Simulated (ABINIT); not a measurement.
## SnS2 (Berndtite-2T) in ABINIT: convergence with smearing width

The system is SnS2 (Berndtite-2T).

```xyz
3
Lattice="3.6390 0.0000 0.0000 -1.8195 3.1515 0.0000 0.0000 0.0000 5.8680" Properties=species:S:1:pos:R:3 pbc="T T T"
Sn   -0.0149   -0.0362    0.0265
S     1.7978    1.0480    4.3950
S     0.0082    2.1044    1.4353
```

The cell isn't the ideal one: atoms moved at random, drawn with an rms of 0.05 Å.

- Program: ABINIT 10.8.3 (patched build)
- Task: single point
- Functional: PBEsol
- Potentials or basis: PseudoDojo NC SR PBEsol v0.4.1 standard
- Cutoff: 980 eV
- k mesh: 5 × 5 × 3
- Occupations: methfessel-paxton, width 0.272 eV
- Spin: no spin polarisation

These are the settings of the first run; the series varies smearing width, with any setting tied to it.

Hardware: 1 thread of Arm Neoverse V1, with other jobs on the host.

Q: The values tried are 0.272 eV, 0.2 eV, 0.136 eV, 0.1 eV, 0.05 eV, 0.025 eV, 0.01 eV, loosest first. From which on does the largest force stay within 0.005 eV/Å of the tightest run that finished?

A: From 0.1 eV on.

```tsv
smearing width	energy less the tightest run (meV/atom)	largest force (eV/Å)	gap on the mesh (eV)	SCF cycles	CPU time (s)	peak memory (GiB)
0.272 eV	0.47	0.875	1.349	13	120	0.12
0.2 eV	1.01	0.900	1.356	13	120	0.12
0.136 eV	0.31	0.889	1.353	13	120	0.12
0.1 eV	0.09	0.880	1.350	13	120	0.12
0.05 eV	0.01	0.875	1.349	13	120	0.12
0.025 eV	0.00	0.875	1.349	13	120	0.12
0.01 eV	0.00	0.875	1.349	13	120	0.12
```

Against the tightest run, the energy stays within 1 meV/atom from 0.136 eV on; the gap on the mesh stays within 0.01 eV from 0.272 eV on. The tightest run that finished is the yardstick and may itself not be fully converged.

Caveat, for the tightest run too: spin-orbit coupling is left out, which moves the levels of the heavy elements; an odd mesh through Γ misses points on the zone boundary, where band edges often lie.
